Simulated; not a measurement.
The system is Be2B.

```
B Be
1.0
     0.00000    2.33500    2.33500
     2.33500    0.00000    2.33500
     2.33500    2.33500    0.00000
B Be
1 2
Direct
  0.00000 0.00000 0.00000
  0.75000 0.75000 0.75000
  0.25000 0.25000 0.25000
```

- Program: an electronic-structure code
- Task: single point
- Functional: PBE
- Potentials or basis: built-in PAW
- Cutoff: 420 eV (not typed: the program's choice for these potentials)
- k mesh: 10 × 10 × 10
- Occupations: fermi-dirac, width 0.05 eV
- Spin: no spin polarisation

On this cell: pressure -8.6 GPa; largest force zero by symmetry; band gap on the k mesh none (metal or under the smearing width).

The same run follows on a disturbed copy (atoms moved at random, drawn with an rms of 0.05 Å):

```
B Be
1.0
     0.00000    2.33500    2.33500
     2.33500    0.00000    2.33500
     2.33500    2.33500    0.00000
B Be
1 2
Cartesian
  -0.0021 -0.0037 0.0139
  3.4825 3.5301 3.5021
  1.1537 1.1360 1.2119
```

Q: What changes?

A: The energy (extrapolated to zero smearing) moves by +2.5 meV/atom; pressure -8.4 GPa; largest force 0.217 eV/Å; band gap on the k mesh none (metal or under the smearing width).

Forces on the atoms (eV/Å):
```
B   -0.135  0.024  0.065
Be   0.089 -0.170  0.089
Be   0.046  0.146 -0.154
```

Stress tensor (GPa, compression positive):
```
-8.62 -0.61  0.77
-0.61 -8.16 -0.17
 0.77 -0.17 -8.35
```

Of two timed runs behind this (PBE single point; inputs of 3 atoms), the shorter needed 0.44 s of wall time and the longer 2.1 s, on 2 threads of AMD EPYC 9R45 (Zen 5). Launch command: `dft run input.yaml --threads 2 --pin off --max-ram 5120MiB --backend cpu --events-out ev --progress --plain --runs-dir out`. The hosts were shared with other jobs. The program was a development build.
